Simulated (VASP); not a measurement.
# Si3N4 (P31c) in VASP: electric field gradients with PBE

Aim: the electric field gradients of Si3N4 with PBE.

All numbers are computed with VASP 6.6.1; they aren't measurements. Logs are shortened: lines on timing, memory, paths and dates and some standing lists are left out, and cuts for length are marked.

### 1 The crystal as given

The structure is trigonal, space group P31c (No. 159). Conventional cell: a = 7.752 Å, b = 7.752 Å, c = 5.619 Å, α = 90.00°, β = 90.00°, γ = 120.00°. Around Si (site symmetry 1) lie 4 N at 1.73 to 1.75 Å. Si (site symmetry 1) is surrounded by 4 N at 1.72 to 1.74 Å. Around N (site symmetry 1) lie 3 Si at 1.74 to 1.75 Å. N (site symmetry 3) has 3 Si at 1.73 Å as nearest neighbours. N (site symmetry 1) is surrounded by 3 Si at 1.72 to 1.74 Å. Around N (site symmetry 3) lie 3 Si at 1.73 Å.

Measurements of this composition are mostly on another form, of space group No. 176.

### 2 Electric field gradients, PBE

The input, INCAR:

```
PREC = Accurate
ENCUT = 520
EDIFF = 1E-8
ISMEAR = -1
SIGMA = 0.02
LREAL = Auto
LASPH = True
NELM = 100
ALGO = Fast
ISIF = 2
LWAVE = False
LCHARG = False
GGA = PE
LEFG = True
NBANDS = 84
```

The input, KPOINTS:

```
Automatic mesh
0
Gamma
  4 4 5
```

The input, POSCAR:

```
Si3N4
1.0
    7.7522441986      0.0000000000      0.0000000000
   -3.8761220993      6.7136404124      0.0000000000
    0.0000000000      0.0000000000      5.6188519591
Si N
12 16
Direct
    0.0818385600      0.5695935600      0.1963971800
    0.4877550000      0.9181614400      0.1963971800
    0.9137693700      0.1671871600      0.9884792700
    0.5695935600      0.0818385600      0.6963971800
    0.0862306300      0.2534177900      0.4884792700
    0.1671871600      0.9137693700      0.4884792700
    0.4304064400      0.5122450000      0.1963971800
    0.7465822100      0.8328128400      0.4884792700
    0.9181614400      0.4877550000      0.6963971800
    0.5122450000      0.4304064400      0.6963971800
    0.8328128400      0.7465822100      0.9884792700
    0.2534177900      0.0862306300      0.9884792700
    0.3444522200      0.3900008900      0.4690688800
    0.0455486700      0.6555477800      0.4690688800
    0.3900008900      0.3444522200      0.9690688800
    0.6099991100      0.9544513300      0.4690688800
    0.0000000000      0.0000000000      0.9890080700
    0.9963785800      0.3147330500      0.7348454500
    0.0000000000      0.0000000000      0.4890080700
    0.6666666667      0.3333333333      0.6407472700
    0.6816455300      0.6852669500      0.2348454500
    0.6555477800      0.0455486700      0.9690688800
    0.9544513300      0.6099991100      0.9690688800
    0.3333333333      0.6666666667      0.1407472700
    0.0036214200      0.3183544700      0.2348454500
    0.3183544700      0.0036214200      0.7348454500
    0.6852669500      0.6816455300      0.7348454500
    0.3147330500      0.9963785800      0.2348454500
```

Potentials or basis: VASP PAW PBE potentials, release 64 (Si, N).

The run is started by

```console
> cat potpaw_PBE.64/Si/POTCAR potpaw_PBE.64/N/POTCAR > POTCAR
> mpirun -np 1 vasp_std > vasp.out
```

OUTCAR:

```text
PREC = Accurate
   ENCUT = 520
   EDIFF = 1E-8
   ISMEAR = -1
   LREAL = Auto
   LASPH = True
   NELM = 100
   ISIF = 2
   GGA = PE

 ion  position               nearest neighbor table
   1  0.082  0.570  0.196-  24 1.73  23 1.74  25 1.74  14 1.75   6 2.91   7 2.95   2 2.95   3 2.95
                             5 2.96   9 3.02   9 3.02  11 3.10
   2  0.488  0.918  0.196-  24 1.73  22 1.74  28 1.74  16 1.75   8 2.91   1 2.95   7 2.95  12 2.95
                             6 2.96   4 3.02   4 3.02   3 3.10
   3  0.914  0.167  0.988-  25 1.72  17 1.73  18 1.74  22 1.74   4 2.91   1 2.95   9 2.96  12 3.00
                            11 3.00   5 3.04   5 3.04   2 3.10
   4  0.570  0.082  0.696-  20 1.73  16 1.74  26 1.74  22 1.75   3 2.91  10 2.95   9 2.95   6 2.95
                            12 2.96   2 3.02   2 3.02   8 3.10
   5  0.086  0.253  0.488-  18 1.72  19 1.73  25 1.74  13 1.74   7 2.91   9 2.95   1 2.96   6 3.00
                             8 3.00   3 3.04   3 3.04  10 3.10
   6  0.167  0.914  0.488-  26 1.72  19 1.73  28 1.74  14 1.74   1 2.91   4 2.95   2 2.96   8 3.00
                             5 3.00  12 3.04  12 3.04   9 3.10
   7  0.430  0.512  0.196-  24 1.73  15 1.74  21 1.74  13 1.75   5 2.91   1 2.95   2 2.95  11 2.95
                             8 2.96  10 3.02  10 3.02  12 3.10
   8  0.747  0.833  0.488-  27 1.72  19 1.73  21 1.74  16 1.74   2 2.91  10 2.95   7 2.96   6 3.00
                             5 3.00  11 3.04  11 3.04   4 3.10
   9  0.918  0.488  0.696-  20 1.73  14 1.74  18 1.74  23 1.75  11 2.91  10 2.95   4 2.95   5 2.95
[... 9 lines left out ...]
  15  0.390  0.344  0.969-   7 1.74  12 1.74  10 1.75
  16  0.610  0.954  0.469-   4 1.74   8 1.74   2 1.75
  17  0.000  0.000  0.989-  12 1.73   3 1.73  11 1.73
  18  0.996  0.315  0.735-   5 1.72   3 1.74   9 1.74
[... 8 lines left out ...]
  27  0.685  0.682  0.735-   8 1.72  11 1.74  10 1.74
  28  0.315  0.996  0.235-  12 1.72   6 1.74   2 1.74

  LATTYP: Found a hexagonal cell.
 ALAT       =     7.7522441986
 C/A-ratio  =     0.7248032718

  Lattice vectors:

 A1 = (   7.7522441986,   0.0000000000,   0.0000000000)
 A2 = (  -3.8761220993,   6.7136404124,   0.0000000000)
 A3 = (   0.0000000000,   0.0000000000,   5.6188519591)

Analysis of symmetry for initial positions (statically):
=====================================================================
 Subroutine PRICEL returns:
 Original cell was already a primitive cell.

 Routine SETGRP: Setting up the symmetry group for a
 hexagonal supercell.

 Subroutine GETGRP returns: Found  6 space group operations
 (whereof  3 operations were pure point group operations)
 out of a pool of 24 trial point group operations.

The static configuration has the point symmetry C_3 .
 The point group associated with its full space group is C_3v.

[... 1324 lines left out ...]
  Total        9.7471786      9.7471786     10.0294502      0.0000000      0.0000000      0.0000000
  in kB       53.4018615     53.4018615     54.9483425      0.0000000      0.0000000      0.0000000
  external PRESSURE =      53.9173552 kB  Pullay stress =       0.0000000 kB

 VOLUME and BASIS-vectors are now :
 -----------------------------------------------------------------------------
  energy-cutoff  :      520.00
  volume of cell :      292.44
      direct lattice vectors                 reciprocal lattice vectors
     7.752244199  0.000000000  0.000000000     0.128994904  0.074475243  0.000000000
    -3.876122099  6.713640412  0.000000000     0.000000000  0.148950486  0.000000000
     0.000000000  0.000000000  5.618851959     0.000000000  0.000000000  0.177972299

 POSITION                                       TOTAL-FORCE (eV/Angst)
 -----------------------------------------------------------------------------------
     -1.57338      3.82405      1.10353         0.027691      0.113164     -0.028662
      0.22229      6.16421      1.10353         0.084157     -0.080564     -0.028662
      6.43573      1.12243      5.55412         0.003984     -0.022182     -0.000012
      4.09841      0.54943      3.91295         0.084157      0.080564     -0.028662
     -0.31380      1.70136      2.74469         0.017218     -0.014541     -0.000012
     -2.24581      6.13472      2.74469        -0.021202     -0.007641     -0.000012
[... 20 lines left out ...]
      2.67022      4.57632      4.12899        -0.074300      0.025943      0.039042
     -1.42220      6.68933      1.31956         0.014682      0.077318      0.039042
 -----------------------------------------------------------------------------------
    total drift:                               -0.000001     -0.000001      0.003188

  FREE ENERGIE OF THE ION-ELECTRON SYSTEM (eV)
  ---------------------------------------------------
  free  energy   TOTEN  =      -228.9786626038 eV

  energy  without entropy=     -228.9786626038  energy(sigma->0) =     -228.97866260

 Electric field gradients (V/A^2)
---------------------------------------------------------------------
 ion       V_xx      V_yy      V_zz      V_xy      V_xz      V_yz
---------------------------------------------------------------------
   1     -13.645    12.429     1.216    -0.495    -3.882     3.238
   2       6.339    -7.555     1.216   -11.043     4.745     1.743
   3      -1.146     2.278    -1.132     1.596    -4.342    -6.741
   4       6.339    -7.555     1.216    11.042     4.745    -1.743
   5       2.804    -1.672    -1.132    -0.684     8.009     0.390
   6       0.039     1.092    -1.132     2.280    -3.667    -7.131
[... 20 lines left out ...]
  27     -25.816    12.863    12.952    15.397    21.982    -6.693
  28      16.529   -29.481    12.952    -9.050    -5.195   -22.383
---------------------------------------------------------------------

 Electric field gradients after diagonalization (V/A^2)
 (convention: |V_zz| > |V_xx| > |V_yy|)
----------------------------------------------------------------------
 ion       V_xx      V_yy      V_zz     asymmetry (V_yy - V_xx)/ V_zz
----------------------------------------------------------------------
   1      13.381     1.220   -14.601       0.833
   2      13.381     1.220   -14.601       0.833
   3      -7.503    -1.589     9.092       0.650
   4      13.381     1.220   -14.601       0.833
   5      -7.503    -1.589     9.092       0.650
   6      -7.503    -1.589     9.092       0.650
[... 20 lines left out ...]
  27      22.887    18.087   -40.974       0.117
  28      22.886    18.088   -40.975       0.117
----------------------------------------------------------------------

           NMR quadrupolar parameters

 Cq : quadrupolar parameter    Cq=e*Q*V_zz/h
 eta: asymmetry parameters     (V_yy - V_xx)/ V_zz
 Q  : nuclear electric quadrupole moment in mb (millibarn)
----------------------------------------------------------------------
 ion       Cq(MHz)       eta       Q (mb)
----------------------------------------------------------------------
   1      -0.035       0.833       1.000
   2      -0.035       0.833       1.000
   3       0.022       0.650       1.000
   4      -0.035       0.833       1.000
   5       0.022       0.650       1.000
   6       0.022       0.650       1.000
[... 20 lines left out ...]
  27      -0.099       0.117       1.000
  28      -0.099       0.117       1.000
----------------------------------------------------------------------
```

stdout:

```text
POSCAR found type information on POSCAR SiN
 POSCAR found :  2 types and      28 ions
 scaLAPACK will be used
 LDA part: xc-table for (Slater+PW92), standard interpolation
 POSCAR, INCAR and KPOINTS ok, starting setup
 FFT: planning ... GRIDC
 FFT: planning ... GRID_SOFT
 FFT: planning ... GRID
 WAVECAR not read
 entering main loop
ion   1
     0.0000353    -0.3731008    -0.2569430    -0.0218310     0.4940216     1.1043554
     0.0000487    -0.3731008    -0.2569430    -0.0218310     0.4940216     1.1043554
     0.0000670    -0.3731008    -0.2569430    -0.0218310     0.4940216     1.1043554
     0.0000923    -0.3731008    -0.2569430    -0.0218310     0.4940216     1.1043554

     0.0000353    -0.0200361    -2.7013397    -0.9786871     3.6990077    11.1793392
     0.0000487    -0.0200366    -2.7013369    -0.9786860     3.6990041    11.1793277
     0.0000670    -0.0200374    -2.7013322    -0.9786841     3.6989981    11.1793086
     0.0000923    -0.0200388    -2.7013246    -0.9786811     3.6989881    11.1792769
[... 106 lines left out ...]
     0.0000353    -0.3056855     0.6000438     0.9040738    -7.3391952    -2.1076339
     0.0000487    -0.3056851     0.6000434     0.9040728    -7.3391879    -2.1076318
     0.0000670    -0.3056844     0.6000428     0.9040712    -7.3391757    -2.1076283
     0.0000923    -0.3056833     0.6000418     0.9040685    -7.3391554    -2.1076225

ion  12
     0.0000353     0.2122378    -0.8892856     0.0561253     0.222
```

It took 12 min on 1 thread of Intel Xeon Platinum 8488C (Sapphire Rapids), shared host; peak memory 0.49 GiB.

What came out:

```
Free energy            : -228.9787 eV
Pressure               : 5.4 GPa
Largest force          : 0.130 eV/Å
Band gap on the k mesh : 4.72 eV, indirect (least direct gap 4.78 eV)
```

Forces in eV/Å, atoms in the order of the input:
```
Si   0.028  0.113 -0.029
Si   0.084 -0.081 -0.029
Si   0.004 -0.022  0.000
Si   0.084  0.081 -0.029
Si   0.017 -0.015  0.000
Si  -0.021 -0.008  0.000
Si  -0.112 -0.033 -0.029
Si   0.004  0.022  0.000
Si  -0.112  0.033 -0.029
Si   0.028 -0.113 -0.029
Si   0.017  0.015  0.000
Si  -0.021  0.008  0.000
N    0.056  0.004  0.031
N   -0.025 -0.050  0.031
N   -0.025  0.050  0.031
N   -0.031  0.047  0.031
N    0.000  0.000  0.007
N    0.060  0.051  0.039
N    0.000  0.000  0.007
N    0.000  0.000 -0.130
N    0.060 -0.051  0.039
N   -0.031 -0.047  0.031
N    0.056 -0.004  0.031
N    0.000  0.000 -0.130
N   -0.074 -0.026  0.039
N    0.015 -0.077  0.039
N   -0.074  0.026  0.039
N    0.015  0.077  0.039
```

Stress tensor (GPa, compression positive):
```
5.34 0.00 0.00
0.00 5.34 0.00
0.00 0.00 5.49
```

Levels at points of the mesh, in eV from the valence-band top:
```tsv
k point	band 61	band 62	band 63	band 64	band 65	band 66	band 67	band 68
(0.00, 0.00, 0.00)	-0.74	-0.70	-0.36	-0.06	4.72	4.72	5.04	5.41
(0.50, 0.00, 0.00)	-0.84	-0.69	-0.55	0.00	5.03	5.26	5.34	5.69
```

Electric field gradients, principal values (V/Å²):
```tsv
atom	Vxx	Vyy	Vzz
1 Si	1.220	13.381	-14.601
2 Si	1.220	13.381	-14.601
3 Si	-1.589	-7.503	9.092
4 Si	1.220	13.381	-14.601
5 Si	-1.589	-7.503	9.092
6 Si	-1.589	-7.503	9.092
7 Si	1.220	13.381	-14.601
8 Si	-1.589	-7.503	9.092
9 Si	1.220	13.381	-14.601
10 Si	1.220	13.381	-14.601
11 Si	-1.589	-7.503	9.092
12 Si	-1.589	-7.503	9.092
13 N	19.089	23.483	-42.571
14 N	19.089	23.482	-42.571
15 N	19.089	23.483	-42.571
16 N	19.089	23.483	-42.572
17 N	26.007	26.008	-52.014
18 N	18.088	22.886	-40.975
19 N	26.007	26.008	-52.014
20 N	17.556	17.557	-35.114
21 N	18.087	22.887	-40.974
22 N	19.089	23.482	-42.571
23 N	19.089	23.483	-42.572
24 N	17.556	17.557	-35.114
25 N	18.088	22.887	-40.974
26 N	18.088	22.887	-40.974
27 N	18.087	22.887	-40.974
28 N	18.088	22.886	-40.975
```

Caveat: an odd mesh through Γ misses points on the zone boundary, where band edges often lie.
